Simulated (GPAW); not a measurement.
The system is ZnS (Wurtzite-2H).

```
Zn S
1.0
     3.81100    0.00000    0.00000
    -1.90550    3.30042    0.00000
     0.00000    0.00000    6.23400
Zn S
2 2
Cartesian
  1.9055 1.1001 3.1170
  0.0000 2.2003 0.0000
  1.9055 1.1001 5.5171
  0.0000 2.2003 2.4001
```

* Program: GPAW 26.7.0
* Task: relaxation of cell and atoms
* Functional: revTPSS
* Dispersion: D3
* Potentials or basis: GPAW PAW data sets (gpaw-data 1.2.1)
* Cutoff: 600 eV
* Basis: pw
* k mesh: 6 × 6 × 3
* Occupations: fermi-dirac, width 0.05 eV
* Spin: no spin polarisation

At the start: pressure -2.8 GPa; volume 19.60 Å³/atom.

**Question.** Where does the relaxation end?

**Answer.** Over 6 steps the energy falls by 11.1 meV/atom and the volume is 18.90 Å³/atom (-3.6 %); space group P6_3mc (No. 186, to 0.05 Å).

Step by step:
```
step  energy change (eV)  largest force (eV/Å)  pressure (GPa)  volume (Å³)
   1              0.0000                0.2975           -2.77        78.41
   2             -0.0102                0.2594           -2.54        78.13
   3             -0.0397                0.1569           -0.25        75.86
   4             -0.0427                0.0301           -0.74        76.27
   5             -0.0432                0.0279           -0.60        76.15
   6             -0.0446                0.0091            0.04        75.59
```

Final structure:
```xyz
4
Lattice="3.7702 0.0000 0.0000 -1.8851 3.2651 0.0000 0.0000 0.0000 6.1402" Properties=species:S:1:pos:R:3 pbc="T T T"
Zn    1.8851    1.0884    3.0976
Zn    0.0000    2.1767    0.0275
S     1.8851    1.0884    5.4066
S     0.0000    2.1767    2.3365
```

Caveat: the real-space grid changes only in steps as the cell moves; the PAW data sets were made with another functional, which shifts forces and pressure a little.

Timing: the revTPSS+D3 cell relaxation behind this (4 atoms in its input) needed 7.8 min of wall time on one thread of Intel Xeon Platinum 8488C (Sapphire Rapids). The host was shared, so the time is rough.
